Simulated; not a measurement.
**Exact exchange in Sb₂Os: computed gaps and pressures at one geometry**

```cif
data_structure
_symmetry_space_group_name_H-M 'Pnnm'
_symmetry_Int_Tables_number 58
_cell_length_a 5.9603
_cell_length_b 6.6885
_cell_length_c 3.1961
_cell_angle_alpha 90.000
_cell_angle_beta 90.000
_cell_angle_gamma 90.000
_cell_volume 127.41
loop_
_atom_site_label
_atom_site_type_symbol
_atom_site_symmetry_multiplicity
_atom_site_Wyckoff_symbol
_atom_site_fract_x
_atom_site_fract_y
_atom_site_fract_z
_atom_site_occupancy
Sb1 Sb 4 g 0.18003 0.35788 0.00000 1
Os1 Os 2 a 0.00000 0.00000 0.00000 1
```

All runs: unnamed code, plane waves and PAW, scalar-relativistic (no spin–orbit coupling), 2×2×4 k-mesh, Gaussian smearing of 0.05 eV, no spin polarisation. Semilocal reference PBE: gap 0.34 eV, pressure 5.3 GPa. The hybrids carry no U.

What gap and pressure does PBE0-type hybrid with an exact-exchange fraction taken as 1/ε∞ give at this geometry?

Gap 0.55 eV, pressure 4.2 GPa.

And the other functionals?


| functional | gap | pressure (GPa) | stress xx / yy / zz (GPa) | cutoff (eV) | core-seconds |
| --- | --- | --- | --- | --- | --- |
| PBE0-type hybrid with an exact-exchange fraction taken as 1/ε∞ | 0.55 eV | 4.2 | 3.8 / 4.1 / 4.8 | 420 | 390 |
| HSE06-type hybrid with an exact-exchange fraction of 0.4 | 1.25 eV | -3.0 | -4.7 / -2.6 / -1.6 | 420 | 120 |
| HSE06-type hybrid with an exact-exchange fraction of 0.5 | 1.54 eV | -4.9 | -7.0 / -4.3 / -3.3 | 420 | 120 |
| LC-wPBE | 5.08 eV | -6.2 | -8.5 / -5.6 / -4.6 | 420 | 130 |

In the PBE0 form, going from an exact-exchange fraction of 0.00 to 0.05 opens the gap by 0.21 eV, or 0.43 eV for each tenth. The dielectric-dependent PBE0 form takes the fraction 0.048 = 1/ε∞, that is ε∞ = 20.8. On shared hosts the hybrid runs at the reference's cutoff took roughly 19 to 64 times the core time of the semilocal one on the same mesh, with some more bands.

Caveats: core times come from shared hosts and scatter; functionals with much or all of the long-range exchange (Hartree–Fock, LC-wPBE, CAM-B3LYP) overshoot the gaps of most solids, bar the widest; gaps are read on a coarse mesh; spin–orbit coupling, left out, matters for gaps this small, and the order of the bands may change along the rows; stress loosely converged.

The gap widens from PBE through the dielectric-dependent hybrid to LC-wPBE, while the pressure falls from 5.3 to -6.2 GPa. In the usual picture of this structure type, Sb–Sb pairs leave osmium as low-spin d⁴, and the gap separates filled from empty Os 5d states mixed with Sb 5p. Nonlocal exchange lowers the filled states relative to the empty ones, so the gap follows how much exchange is left unscreened.

An ε∞ of 20.8 indicates very effective electronic screening, as expected for a covalent, narrow-gap antimonide. This favours the modest opening to 0.55 eV; the gaps above 1 eV are out of line with the known narrow-gap character of the compound and probably reflect exchange that is too weakly screened.

The change of sign in the pressure means that PBE would expand this cell and the exchange-rich functionals would contract it, which suggests tighter bonding with more exact exchange. Because the geometry is held fixed, the gap differences don't include the response of each functional's own relaxed structure.

Hardware used for the timed runs behind this: 4 threads of Arm Neoverse V2. The machines were shared with other jobs. The program was a development build.
